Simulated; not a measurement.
## RbBr: Mn on a Rb site

All numbers below come from DFT PBE, scalar-relativistic, plane waves, PAW. Run with 420 eV cutoff, 2×2×2 k-mesh, shifted by half a step, Gaussian smearing of 0.01 eV, collinear spin.

Host crystal, relaxed:

```
Rb Br
1.0
     0.00000    3.50643    3.50643
     3.50643    0.00000    3.50643
     3.50643    3.50643    0.00000
Rb Br
1 1
Direct
  0.00000 0.00000 0.00000
  0.50000 0.50000 0.50000
```

Supercell of 32 atoms, rows in host cell vectors: 1 -3 1; 1 1 -3; 1 1 1. Atoms relax at the host's cell, keeping the symmetry that the supercell leaves at the site. The cell is small, so energies carry finite-size errors of tenths of an eV. The host's Kohn–Sham gap is 4.20 eV. Atoms are taken from and returned to the elements' standard states. Charged cells are corrected for image charges with the computed static dielectric tensor (mean 5.7) and aligned with the host's potential at far atoms (alignment terms reach 0.21 eV; the program doubts the alignment in some charges, where it is up to 0.21 eV). No band-filling term is added, and the Fermi level counts from the host's valence band top.

Defect: Mn on a Rb site set at (0.000, 0.000, 0.000) of the host cell. In charge +1 some atom moved by up to 0.7 Å, so the relaxed defect can differ in kind from the start. Before relaxation its nearest neighbours are 6 Br at 3.51 Å.

| charge | E_f at the valence band top (eV) | over the neutral state (eV) | moment (μB) | largest move (Å) | atoms near the site |
| --- | --- | --- | --- | --- | --- |
| +1 | 1.08 | -3.81 | 5.00 | 0.71 | 6 Br at 2.80 Å |
| 0 | 4.90 | 0.00 | 6.00 | 0.21 | 6 Br at 3.30 Å |
| -1 | 8.82 | 3.92 | 5.00 | 0.17 | 6 Br at 3.68 Å |

Among the charges computed the stable one is +1 at the valence band top, changing to 0 at 3.81 eV, changing to -1 at 3.92 eV.

Run times: 7 of the runs behind this took 4.5 s to 2.6 min of wall time each (median 91 s), on 1 to 10 threads of Arm Neoverse V2 or Intel Xeon Platinum 8259CL (Skylake/Cascade Lake), where recorded. Of these: PBE single point, 10 s on 4 threads; PBE relaxation (3 runs), 91 s to 2.6 min each on 4 threads. Launch command of the longest: `dft run input.yaml --threads 4 --pin off --max-ram 6144MiB --backend cpu --events-out ev --progress --plain --runs-dir out`. Each time covers all that its run computed. Some machines were shared with other jobs. The program was a development build.
